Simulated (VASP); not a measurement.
TiSb2:

```xyz
6
Lattice="-3.3553 3.3553 2.8865 3.3553 -3.3553 2.8865 3.3553 3.3553 -2.8865" Properties=species:S:1:pos:R:3 pbc="T T T"
Ti    0.0000    0.0000    1.4432
Ti    0.0000    0.0000    4.3297
Sb    1.0180    4.3734    0.0000
Sb    2.3373    1.0180    0.0000
Sb    2.3373   -1.0180    2.8865
Sb    1.0180    2.3373    2.8865
```

Base run:

| Item | Value |
| --- | --- |
| Program | VASP 6.6.1 |
| Functional | r2SCAN |
| Potentials or basis | VASP PAW PBE potentials, release 64 (Ti_sv, Sb) |
| Cutoff | 520 eV |
| k mesh | 4 × 4 × 4 |
| Occupations | fermi-dirac, width 0.02 eV |
| Spin | no spin polarisation |

Its results: band gap on the k mesh none (metal or under the smearing width); pressure 0.3 GPa; largest force 0.031 eV/Å.

Task: The run is repeated on the same cell with these changes: functional from r2SCAN to PBE; further incar settings from ALGO = Normal; EDIFF = 1e-07; NBANDS = 31 to ALGO = Fast; EDIFF = 1e-06; NBANDS = 31. What comes out?

Result: Band gap on the k mesh none (metal or under the smearing width); pressure 1.0 GPa; largest force 0.085 eV/Å.

Caveats: the PAW data sets were made with another functional, which shifts forces and pressure a little (some runs).

Wall time of the runs with 6 atoms in the input: r2SCAN single point, 3 min; PBE single point, 3.4 min. They ran on one MPI rank of Intel Xeon Platinum 8488C (Sapphire Rapids). Launch command: `mpirun -np 1 vasp_std > vasp.out`. The times give a sense of scale, and aren't a controlled comparison. The hosts were shared with other jobs, which can slow a run.
